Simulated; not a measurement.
# LaNi2Ge2 (I4/mmm): other levels of theory at one geometry

Aim: keep the cell of LaNi2Ge2 (I4/mmm) fixed and change the level of theory, to see how the gap and the pressure move.

Program: an electronic-structure code. Level of theory: DFT at several levels, plane waves, PAW. These are calculated values, not measurements.

## 1. Starting point

Symmetry: I4/mmm, No. 139, tetragonal system. Conventional cell: a = 4.212 Å, b = 4.212 Å, c = 9.944 Å, α = 90.00°, β = 90.00°, γ = 90.00°. La (site symmetry 4/mmm) is surrounded by 8 Ni at 3.26 Å and 10 Ge at 3.27 to 3.63 Å. Around Ni (site symmetry -4m2) lie 4 Ge at 2.40 Å. Around Ge (site symmetry 4mm) lie 4 Ni at 2.40 Å and 1 Ge at 2.68 Å.

Structure file:

```
La Ni Ge
1.0
    -2.10601    2.10601    4.97208
     2.10601   -2.10601    4.97208
     2.10601    2.10601   -4.97208
La Ni Ge
1 2 2
Direct
  0.00000 0.00000 0.00000
  0.25000 0.75000 0.50000
  0.75000 0.25000 0.50000
  0.63497 0.63497 0.00000
  0.36503 0.36503 0.00000
```

This cell comes from an earlier session at PBE: 17.642 Å³/atom at 0.00 GPa, on a 14×14×14 mesh, no gap.

Levels to run: PBE+SOC. Hardware: 2 threads of Arm Neoverse V1, shared host.

## 2. PBE+SOC

The input, input.yaml:

```yaml
crystal:
  lattice:
    - [-2.1060116854, 2.1060116854, 4.9720753904]
    - [2.1060116854, -2.1060116854, 4.9720753904]
    - [2.1060116854, 2.1060116854, -4.9720753904]
  atoms:
    - { symbol: La, position: [0.0, 0.0, 0.0] }
    - { symbol: Ni, position: [0.25, 0.75, 0.5] }
    - { symbol: Ni, position: [0.75, 0.25, 0.5] }
    - { symbol: Ge, position: [0.6349735128, 0.6349735128, 0.0] }
    - { symbol: Ge, position: [0.3650264872, 0.3650264872, 0.0] }
basis:
  ecutwfc: 420
  ecutrho_ratio: 4
kpoints:
  mp_grid: { grid: [14, 14, 14] }
hamiltonian:
  xc: pbe
scf:
  occupations: { method: gaussian, width: 0.05 }
output:
  forces: true
  stress: true
  eigenvalues: true
  populations: true
  hubbard: { sites: [{ species: La, l: f }] }
  dos: { projected: true, de: 0.02 }
magnetization:
  noncollinear: true
  spin_orbit: true
```

The run is started by

```console
$ dft run input.yaml --threads 2 --pin off --max-ram 5120MiB --backend cpu --events-out ev --progress --plain --runs-dir out
```

What does the calculation give? Wanted: for each run, pressure.

As calculated:

| level | mesh | gap on the mesh (eV) | pressure (GPa) | time |
| --- | --- | --- | --- | --- |
| PBE | 14×14×14 | metal | 0.0 | 2.7 min* |
| PBE+SOC | 14×14×14 | metal | 0.0 | 5.6 min* |

Times are on 2 threads of Arm Neoverse V1, shared host. * Includes bands or densities of states.

Every level gives a metal. Total energies of different levels have different zeros and can't be compared.
